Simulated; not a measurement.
Input and command of a calculation (plane waves; scalar-relativistic PAW potentials unless the input names others):

```yaml
crystal:
  lattice:
    - [3.4867662403, 0.0, 0.0]
    - [0.0, 4.6613461395, 0.0]
    - [0.0, 0.0, 8.3720316463]
  atoms:
    - { symbol: Cr, position: [0.5, 0.0, 0.8784172816], spin: 2.97 }
    - { symbol: Cr, position: [0.0, 0.5, 0.1215827184], spin: 2.97 }
    - { symbol: S, position: [0.5, 0.5, 0.9325604023] }
    - { symbol: S, position: [0.0, 0.0, 0.0674395977] }
    - { symbol: Br, position: [0.0, 0.0, 0.6665140883] }
    - { symbol: Br, position: [0.5, 0.5, 0.3334859117] }
basis:
  ecutwfc: 420
kpoints:
  mp_grid: { grid: [10, 8, 4] }
hamiltonian:
  xc: pbesol
scf:
  occupations: { method: cold, width: 0.01 }
  mixing: { algorithm: broyden, beta: 0.5 }
output:
  forces: true
  eigenvalues: true
  stress: true
magnetization:
  spin_polarized: true
```

```bash
dft run input.yaml --threads 1 --pin off --max-ram 2560MiB --backend cpu --events-out ev --progress --plain --runs-dir out
```

Abridged log:
```
Basis set: ecut = 420 eV, 2635 PW (Γ), exchange–correlation on 48×64×120 points (8 copies of the dense FFT grid, shifted against one another)
Bands: 36, of which v1, the nominal top of the filled ones, is band 27 counted from 1 (26 counted from 0)
Symmetry: 8 space group operations
k-points: 90 of 320
SCF iter   1: F=—  HF=-13952.564016 eV  |F-HF|=—  |Δ(HF+E_count)|=         —  Δρ=4.35e-2 (↑4.35e-2 ↓3.62e-2) dr2=5.00e1  dr2_m=2.95e-1  M=5.675 μB ∫|m|=6.127 μB  β_m=1.00  ethr=3.10e-3  ⟨swp⟩=10.1  Hψ=34007  notcnv=0
Mixer restart at iter 1: flushing history
spin=Collinear: Kerker preconditioning applied to the charge; magnetization (m = ρ↑ − ρ↓) channel mixes plain (no charge-response kernel on spin).
SCF iter   2: F=—  HF=-13947.973036 eV  |F-HF|=—  |Δ(HF+E_count)|=    4.59e0  Δρ=1.84e-2 (↑1.80e-2 ↓1.84e-2) dr2=1.41e1  dr2_m=3.52e-2  M=6.000 μB ∫|m|=6.358 μB  β_m=1.00  ethr=3.10e-3  ⟨swp⟩=3.0  Hψ=13067  notcnv=0  defer=356  κ⁻¹=1.0e0(r=1)
SCF iter   3: F=—  HF=-13946.069186 eV  |F-HF|=—  |Δ(HF+E_count)|=    1.90e0  Δρ=9.91e-3 (↑8.56e-3 ↓9.91e-3) dr2=2.72e0  dr2_m=1.61e-2  M=6.000 μB ∫|m|=6.501 μB  β_m=1.00  ethr=3.10e-3  ⟨swp⟩=3.1  Hψ=12492  notcnv=0  defer=349  κ⁻¹=4.3e-2(r=2)
SCF iter   4: F=—  HF=-13945.662122 eV  |F-HF|=—  |Δ(HF+E_count)|=   4.07e-1  Δρ=6.17e-3 (↑6.05e-3 ↓6.17e-3) dr2=8.06e-1  dr2_m=2.27e-3  M=6.000 μB ∫|m|=6.532 μB  β_m=1.00  ethr=3.10e-3  ⟨swp⟩=2.0  Hψ=9084  notcnv=0  defer=359  κ⁻¹=1.3e-2(r=3)
SCF iter   5: F=—  HF=-13945.516970 eV  |F-HF|=—  |Δ(HF+E_count)|=   1.45e-1  Δρ=4.17e-3 (↑4.17e-3 ↓4.14e-3) dr2=1.44e-1  dr2_m=7.27e-4  M=6.000 μB ∫|m|=6.550 μB  β_m=1.00  ethr=1.49e-3  ⟨swp⟩=2.0  Hψ=10042  notcnv=0  defer=359  κ⁻¹=1.5e-3(r=4)
SCF iter   6: F=—  HF=-13945.508075 eV  |F-HF|=—  |Δ(HF+E_count)|=         —  Δρ=1.94e-3 (↑1.89e-3 ↓1.94e-3) dr2=3.48e-2  dr2_m=2.96e-4  M=6.000 μB ∫|m|=6.544 μB  β_m=1.00  ethr=2.66e-4  ⟨swp⟩=2.0  Hψ=11588  notcnv=0  defer=360
Mixer restart at iter 6: flushing history
SCF iter   7: F=—  HF=-13945.521088 eV  |F-HF|=—  |Δ(HF+E_count)|=   1.30e-2  Δρ=1.25e-3 (↑1.13e-3 ↓1.25e-3) dr2=2.35e-2  dr2_m=3.57e-5  M=6.000 μB ∫|m|=6.544 μB  β_m=1.00  ethr=6.45e-5  ⟨swp⟩=2.0  Hψ=8483  notcnv=0  defer=360  κ⁻¹=1.0e0(r=1)
SCF iter   8: F=—  HF=-13945.533941 eV  |F-HF|=—  |Δ(HF+E_count)|=   1.29e-2  Δρ=5.55e-4 (↑5.17e-4 ↓5.55e-4) dr2=1.05e-2  dr2_m=7.55e-6  M=6.000 μB ∫|m|=6.546 μB  β_m=1.00  ethr=4.35e-5  ⟨swp⟩=2.0  Hψ=10004  notcnv=0  defer=360  κ⁻¹=5.4e-2(r=2)
   ...
SCF iter  13: F=—  HF=-13945.535856 eV  |F-HF|=—  |Δ(HF+E_count)|=   1.17e-5  S|Δr|=    0.00e0  Δρ=1.36e-4 (↑1.36e-4 ↓3.38e-5) dr2=3.30e-5  dr2_m=6.41e-6  M=6.000 μB ∫|m|=6.546 μB  β_m=2.00  ethr=3.58e-7  ⟨swp⟩=2.6  Hψ=10860  notcnv=0  defer=360  κ⁻¹=1.0e0(r=1)
SCF iter  14: F=—  HF=-13945.535851 eV  |F-HF|=—  |Δ(HF+E_count)|=   5.30e-6  S|Δr|=    0.00e0  Δρ=7.16e-5 (↑7.16e-5 ↓3.25e-5) dr2=1.12e-5  dr2_m=2.65e-6  M=6.000 μB ∫|m|=6.546 μB  β_m=2.00  ethr=6.10e-8  ⟨swp⟩=2.3  Hψ=9910  notcnv=0  defer=360  κ⁻¹=2.0e-2(r=2)
SCF iter  15: F=—  HF=-13945.535852 eV  |F-HF|=—  |Δ(HF+E_count)|=   1.01e-6  S|Δr|=    0.00e0  Δρ=3.29e-5 (↑1.67e-5 ↓3.29e-5) dr2=7.51e-6  dr2_m=1.64e-7  M=6.000 μB ∫|m|=6.546 μB  β_m=2.00  ethr=2.08e-8  ⟨swp⟩=1.0  Hψ=6125  notcnv=0  defer=360  κ⁻¹=2.4e-3(r=3)
SCF iter  16: F=—  HF=-13945.535852 eV  |F-HF|=—  |Δ(HF+E_count)|=   1.05e-7  S|Δr|=    0.00e0  Δρ=2.64e-5 (↑2.64e-5 ↓1.80e-5) dr2=2.85e-6  dr2_m=4.91e-8  M=6.000 μB ∫|m|=6.546 μB  β_m=2.00  ethr=1.39e-8  ⟨swp⟩=2.0  Hψ=8630  notcnv=0  defer=360  κ⁻¹=3.3e-4(r=4)
SCF iter  17: F=—  HF=-13945.535851 eV  |F-HF|=—  |Δ(HF+E_count)|=   3.45e-7  S|Δr|=    0.00e0  Δρ=1.05e-5 (↑1.05e-5 ↓8.42e-6) dr2=3.01e-7  dr2_m=6.71e-8  M=6.000 μB ∫|m|=6.546 μB  β_m=2.00  ethr=5.27e-9  ⟨swp⟩=2.3  Hψ=9057  notcnv=0  defer=360  κ⁻¹=2.5e-4(r=5)
SCF iter  18: F=—  HF=-13945.535851 eV  |F-HF|=—  |Δ(HF+E_count)|=   7.07e-8  S|Δr|=    0.00e0  Δρ=5.33e-6 (↑5.33e-6 ↓5.02e-6) dr2=2.11e-7  dr2_m=1.89e-8  M=6.000 μB ∫|m|=6.546 μB  β_m=2.00  ethr=1.85e-10  ⟨swp⟩=13.8  Hψ=30457  notcnv=0  κ⁻¹=5.6e-5(r=6)
SCF iter  19: F=—  HF=-13945.535851 eV  |F-HF|=—  |Δ(HF+E_count)|=   4.63e-8  S|Δr|=    0.00e0  Δρ=5.98e-6 (↑5.98e-6 ↓3.16e-6) dr2=1.19e-7  dr2_m=7.56e-9  M=6.000 μB ∫|m|=6.546 μB  β_m=2.00  ethr=3.90e-10  ⟨swp⟩=2.0  Hψ=8288  notcnv=0  κ⁻¹=2.3e-5(r=7)
SCF iter  20: F=-13945.535851 eV  HF=-13945.535851 eV  |F-HF|=1.54e-8  |Δ(HF+E_count)|=   9.47e-9  S|Δr|=    0.00e0  Δρ=3.32e-6 (↑3.32e-6 ↓2.55e-6) dr2=4.18e-8  dr2_m=1.96e-9  M=6.000 μB ∫|m|=6.546 μB  ethr=1.85e-10  ⟨swp⟩=4.5  Hψ=18740  notcnv=0
SCF 1 converged in 20 iterations: F = -13945.535851 eV  dr2 = 4.18e-8
this state was not tested for a lower state beside it, because cold or Methfessel-Paxton smearing, or corrected tetrahedra, fill the levels in a way that the test cannot read (fill_not_monotonic; see scf.lower_state_search)
SCF converged after 20 iterations
Magnetization: 6.0000 μB (30.0000 up, 24.0000 down)
Absolute magnetization: 6.5435 μB (∫|ρ↑−ρ↓|, with the PAW one-centre terms)
Spin contamination: 0.1119 ħ² per cell (⟨S²⟩ above its minimum at these occupations)
Per-site moments (μB) at R_I (Å): [(2.64694150, 0.97123328), (2.64694150, 0.97123328), (-0.08158925, 0.97123328), (-0.08158925, 0.97123328), (0.01990693, 1.02601234), (0.01990693, 1.02601234)]
Free energy (F): -13945.535851 eV
Harris-Foulkes:  -13945.535851 eV  (|F-HF|=1.54e-8)
Internal energy: -13945.535851 eV  (E = F + TS)
E sigma→0 (E₀):  -13945.535851 eV
Fermi energy:    6.317359 eV
Step filling:    the computed levels leave a gap of 0.3024 eV = 30.2 smearing widths at the electron count; against every level under it full and every level over it empty, smearing changes F+E_penalty+E_count by +1.81e-106 meV and its σ→0 estimate by -3.19e-102 meV
--- Forces (eV/Å), atoms counted from 1 ---
  atom   1  Cr     0.00000000     0.00000000    -0.00046762
  atom   2  Cr     0.00000000     0.00000000     0.00046762
  atom   3  S      0.00000000     0.00000000    -0.00212644
  atom   4  S      0.00000000     0.00000000     0.00212644
  atom   5  Br     0.00000000     0.00000000     0.00176991
  atom   6  Br     0.00000000     0.00000000    -0.00176991
--- Stress (GPa, compression-positive) ---
        0.006037       0.000000       0.000000
        0.000000      -0.012366       0.000000
        0.000000       0.000000      -0.005341
  P = ⅓ Tr σ = -0.0039 GPa (-0.039 kbar)
```

Apart from outputs, empty bands and the relaxation, which only the reference makes, the input differs from a reference run on usual settings in scf.occupations.method: "gaussian" → "cold"; scf.mixing.algorithm: not typed → "broyden"; scf.mixing.beta: not typed → 0.5. The reference, at the same geometry, ended its own course with pressure 0.00 GPa, largest force 0.002 eV/Å, gap on the mesh 0.30 eV. This run converged in 20 SCF iterations with an energy at zero smearing within 0.01 meV/atom of the reference's, pressure 0.00 GPa, largest force 0.002 eV/Å, gap on the mesh 0.30 eV.

Moments start parallel, and another magnetic order may lie lower. No Hubbard U is used, which oxides and halides of open 3d shells often need for their gap.

It took 120 s on 1 thread of Arm Neoverse V1, on a shared host, peak memory 0.82 GiB.